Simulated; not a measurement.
# B2W: the cost of one run

Method: DFT PBE, scalar-relativistic, plane waves, PAW.

### 1 Starting point

The structure is hexagonal, space group P6/mmm (No. 191). Conventional cell: a = 3.020 Å, b = 3.020 Å, c = 3.050 Å, α = 90.00°, β = 90.00°, γ = 120.00°. B (site symmetry -6m2) has 3 B at 1.74 Å and 6 W at 2.32 Å as nearest neighbours. W (site symmetry 6/mmm) is surrounded by 12 B at 2.32 Å.

Structure file:

```
CELL_PARAMETERS angstrom
3.02000 0.00000 0.00000
-1.51000 2.61540 0.00000
0.00000 0.00000 3.05000
ATOMIC_POSITIONS crystal
B 0.33333 0.66667 0.50000
B 0.66667 0.33333 0.50000
W 0.00000 0.00000 0.00000
```

The structure comes from the Crystallography Open Database.

### 2 Self-consistent density

input.yaml reads:

```yaml
crystal:
  lattice:
    - [3.02, 0.0, 0.0]
    - [-1.51, 2.6153967194, 0.0]
    - [0.0, 0.0, 3.05]
  atoms:
    - { symbol: B, position: [0.3333333333, 0.6666666667, 0.5] }
    - { symbol: B, position: [0.6666666667, 0.3333333333, 0.5] }
    - { symbol: W, position: [0.0, 0.0, 0.0] }
basis:
  ecutwfc: 420
  fft_grid_basis: typed
kpoints:
  mp_grid: { grid: [15, 15, 12] }
hamiltonian:
  xc: pbe
  pseudopotentials: { kind: paw }
scf:
  occupations: { method: gaussian, width: 0.05 }
output:
  forces: true
  stress: true
  eigenvalues: true
  bader: true
  write_density: true
  volumetric_format: npy
  elf: true
```

On the command line:

```console
dft run input.yaml --threads 1 --pin off --max-ram 2560MiB --backend cpu --events-out ev --progress --plain --runs-dir out
```

**Question.** How long does this run take on 1 thread of Arm Neoverse N1, shared host, and how much memory does it need?

About 46 s, with a peak of 0.34 GiB.
